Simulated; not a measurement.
TlCl under changes of volume

One of the cells (28.179 Å³/atom); the others are scaled copies at fixed shape and fractional positions:

```
Tl Cl
1.0
     3.83400    0.00000    0.00000
     0.00000    3.83400    0.00000
     0.00000    0.00000    3.83400
Tl Cl
1 1
Direct
  0.00000 0.00000 0.00000
  0.50000 0.50000 0.50000
```

| Item | Value |
| --- | --- |
| Program | unnamed code |
| Functional | PBE |
| Potentials or basis | built-in PAW |
| Cutoff | 420 eV (not typed: the program's choice for these potentials) |
| k mesh | 7 × 7 × 7 |
| Occupations | fermi-dirac, width 0.05 eV |
| Spin | no spin polarisation |

```csv
volume (Å³/atom),energy over the lowest point (meV/atom),pressure (GPa),gap on the mesh (eV)
26.488,?,?,?
27.052,18.88,2.6,2.48
27.615,11.07,1.9,2.51
28.179,5.50,1.3,2.54
28.743,1.96,0.7,2.56
29.306,0.18,0.3,2.59
29.870,0.00,-0.2,2.61
```

Problem. What does the run at 26.488 Å³/atom give?

Solution. Energy over the lowest point 29.22 meV/atom; pressure 3.3 GPa; gap on the mesh 2.45 eV.

Worked out: A Birch-Murnaghan fit of order 3 (a polynomial in V^(-2/3)) to the other rows has its minimum at 29.66 Å³/atom with B0 = V·E''(V) = 22 GPa and B' = 5.3. It gives 29.26 meV/atom at 26.488 Å³/atom, against the run's 29.22, and -dE/dV = 3.3 GPa, against 3.3. A straight line through the other rows of the gap, of slope 1.31 eV per unit of ln V (its deformation potential), extrapolates to 2.45 eV, against the run's 2.45.

Energies are extrapolated to zero smearing.

Caveats: odd divisions of the mesh miss points on the zone boundary, where band edges often lie, so the gap on the mesh can be too wide; spin-orbit coupling is left out, which as a rule narrows the gap of such compounds by several tenths of an eV.

A mesh can miss the band edges.

Time and hardware: 7 timed runs behind this (PBE single point; inputs of 2 atoms) needed 0.94 to 2 s of wall time each (median 1 s), on one thread of Intel Xeon at 2.3 GHz. Launch command: `dft run input.yaml --threads 1 --pin off --max-ram 3584MiB --backend cpu --events-out ev --progress --plain --runs-dir out`. The hosts were shared, and the program was a development build.
